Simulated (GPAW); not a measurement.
Set up this calculation in GPAW 26.7.0, as an ASE script.

| Property | Result |
| --- | --- |
| Task | equation of state |
| Functional | PBE |
| Dispersion | D4 |
| Potentials or basis | GPAW PAW data sets (gpaw-data 1.2.1) |
| Cutoff | 800 eV |
| Basis | pw |
| k mesh | 5 × 5 × 5 |
| Occupations | fermi-dirac, width 0.05 eV |
| Spin | no spin polarisation |
| Maxiter | 150 |
| Eos scales | [0.94, 0.96, 0.98, 1.0, 1.02, 1.04, 1.06] |

The structure of Cu2O (Cuprite) lies in Cu2O.xyz:

```xyz
6
Lattice="4.2600000000 0.0000000000 0.0000000000 0.0000000000 4.2600000000 0.0000000000 0.0000000000 0.0000000000 4.2600000000" Properties=species:S:1:pos:R:3 pbc="T T T"
Cu     3.1950000000      1.0650000000      3.1950000000
Cu     3.1950000000      3.1950000000      1.0650000000
Cu     1.0650000000      3.1950000000      3.1950000000
Cu     1.0650000000      1.0650000000      1.0650000000
O      2.1300000000      2.1300000000      2.1300000000
O      0.0000000000      0.0000000000      0.0000000000
```

The input as run:

run.py

```python
from ase.calculators.mixing import SumCalculator
from ase.eos import EquationOfState
from ase.io import Trajectory, read
from ase.units import GPa
from dftd4.ase import DFTD4
from gpaw import GPAW, PW

atoms = read('Cu2O.xyz')

traj = Trajectory('eos.traj', 'w')
volumes, energies = [], []
for x in [0.94, 0.96, 0.98, 1.0, 1.02, 1.04, 1.06]:
    a = atoms.copy()
    a.set_cell(atoms.cell * x**(1 / 3), scale_atoms=True)
    calc = GPAW(mode=PW(800),
                xc='PBE',
                kpts={'size': (5, 5, 5), 'gamma': True},
                occupations={'name': 'fermi-dirac', 'width': 0.05},
                nbands=51,
                convergence={'density': 1e-05, 'energy': 1e-05},
                maxiter=150,
                txt=f'eos-{x:.2f}.txt')
    a.calc = SumCalculator([calc, DFTD4(method='pbe')])
    energies.append(a.get_potential_energy())
    volumes.append(a.get_volume())
    p = -a.get_stress()[:3].mean() / GPa
    calc.write(f'eos-{x:.2f}.gpw')
    traj.write(a)
    print(f'{x:.2f} {volumes[-1]:10.4f} A^3 {energies[-1]:14.6f} eV {p:9.3f} GPa', flush=True)

v0, e0, B = EquationOfState(volumes, energies, eos='birchmurnaghan').fit()
print(f'V0 = {v0:.4f} A^3, E0 = {e0:.6f} eV, B0 = {B / GPa:.2f} GPa')
```

Potentials or basis: GPAW PAW data sets (gpaw-data 1.2.1), pw.

The run is started by

```console
$ OMP_NUM_THREADS=1 python run.py
```

It gave:

| Property | Result |
| --- | --- |
| Equilibrium volume | 13.12 Å³/atom |
| Bulk modulus | 121 GPa |
| Pressure derivative of the bulk modulus | 4.7 |

Caveat: with these Cu and Au data sets, volumes or pressures lay over 1.5 % or 2 GPa off other programs in two to four cells of ten; the run has no spin polarisation.

Wall time 2.8 min on 1 thread of AMD EPYC 9R14 (Zen 4), with other jobs on the host, peak memory 0.36 GiB.
